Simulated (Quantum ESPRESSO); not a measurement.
Crystal: CuPd.

```
CELL_PARAMETERS angstrom
1.35458 0.78207 4.21895
-1.35458 0.78207 4.21895
0.00000 -1.56413 4.21895
ATOMIC_POSITIONS crystal
Pd 0.50000 0.50000 0.50000
Cu 0.00000 0.00000 0.00000
```

The cell comes from a database or a generator and needn't be the stable form of this composition.

```yaml
Program: Quantum ESPRESSO 7.5
Task: relaxation of cell and atoms
Functional: PBEsol
Potentials_or_basis: GBRV 1.5 PBEsol
Cutoff: 762 eV
Density_cutoff: 6095 eV
k_mesh: 8 × 8 × 8
Occupations: fermi-dirac, width 0.05 eV
Spin: no spin polarisation
```

At the start: pressure -3.3 GPa; volume 13.41 Å³/atom.

**Question.** Where does the relaxation end?

**Answer.** Over 10 steps the energy falls by 2.3 meV/atom and the volume is 13.16 Å³/atom (-1.9 %); space group R-3m (No. 166, to 0.05 Å).

Step by step:
```tsv
step	energy change (eV)	largest force (eV/Å)	pressure (GPa)	volume (Å³)
1	0.0000	0.0000	-3.26	26.82
2	-0.0019	0.0000	-2.57	26.71
3	-0.0040	0.0000	-1.30	26.51
4	-0.0044	0.0000	0.30	26.28
5	-0.0045	0.0000	0.30	26.28
6	-0.0045	0.0000	0.26	26.29
7	-0.0045	0.0000	0.20	26.29
8	-0.0045	0.0000	0.14	26.30
9	-0.0046	0.0000	0.08	26.31
10	-0.0046	0.0000	0.00	26.32
```

Final structure:
```
CELL_PARAMETERS angstrom
1.34501 0.77654 4.19988
-1.34501 0.77654 4.19988
0.00000 -1.55308 4.19988
ATOMIC_POSITIONS crystal
Pd 0.50000 0.50000 0.50000
Cu 0.00000 0.00000 0.00000
```

Caveat: the k mesh is coarse.

Timing: the PBEsol cell relaxation behind this (2 atoms in its input) took 4.6 min of wall time on 2 MPI ranks of AMD EPYC 9R45 (Zen 5). The host was shared, so the time is rough.
